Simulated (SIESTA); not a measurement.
## HoAu in SIESTA: convergence with real-space mesh cutoff

HoAu:

```xyz
2
Lattice="3.5410 0.0000 0.0000 0.0000 3.5410 0.0000 0.0000 0.0000 3.5410" Properties=species:S:1:pos:R:3 pbc="T T T"
Au   -0.0059    0.0100    0.0519
Ho    1.7378    1.8058    1.7545
```

The cell isn't the ideal one: atoms moved at random, drawn with an rms of 0.05 Å.

```yaml
Program: SIESTA 5.4.2
Task: single point
Functional: PBE
Potentials_or_basis: PseudoDojo 0.4 standard with PseudoDojo 3+ lanthanides (4f in the core) (PBE files)
Basis: DZP (energy shift 0.002 Ry)
Grid_cutoff: 100 Ry
Energy_shift: 0.002 Ry
k_mesh: 6 × 6 × 6
Occupations: fermi-dirac, width 0.05 eV
Spin: collinear spin, ferromagnetic start
Starting_moments: "[0.0, 4.0] μB"
```

These are the settings of the first run; the series varies real-space mesh cutoff, with any setting tied to it.

Hardware: 1 thread of Arm Neoverse V1, on a shared host.

```tsv
real-space mesh cutoff	energy less the tightest run, at zero smearing (meV/atom)	pressure (GPa)	largest force (eV/Å)	SCF cycles	CPU time (s)	peak memory (GiB)
100 Ry	-5.88	3.33	0.229	14	33	0.18
150 Ry	-1.74	3.27	0.232	14	41	0.19
200 Ry	-1.17	3.30	0.233	14	45	0.2
300 Ry	-0.35	3.24	0.231	14	64	0.23
400 Ry	-0.11	3.22	0.233	14	92	0.28
500 Ry	-0.11	3.22	0.233	14	93	0.28
700 Ry	-0.05	3.23	0.231	14	160	0.38
900 Ry	-0.01	3.26	0.232	14	190	0.43
1200 Ry	0.00	3.24	0.232	14	340	0.68
```

Against the tightest run, the energy stays within 1 meV/atom from 300 Ry on; the pressure stays within 0.1 GPa from 100 Ry on; the largest force stays within 0.005 eV/Å from 100 Ry on. Values are those asked for, which the program may round to a finer grid. The tightest run that finished is the yardstick and may itself not be fully converged.

Caveat, for the tightest run too: the magnetic or orbital state may not be the lowest; semicore shells carry a single zeta, which can move pressures by several GPa and volumes by a few percent; the basis of atomic orbitals isn't converged, which shifts pressures, moduli and gaps. The state reached can hang on the start; a lower one may exist.
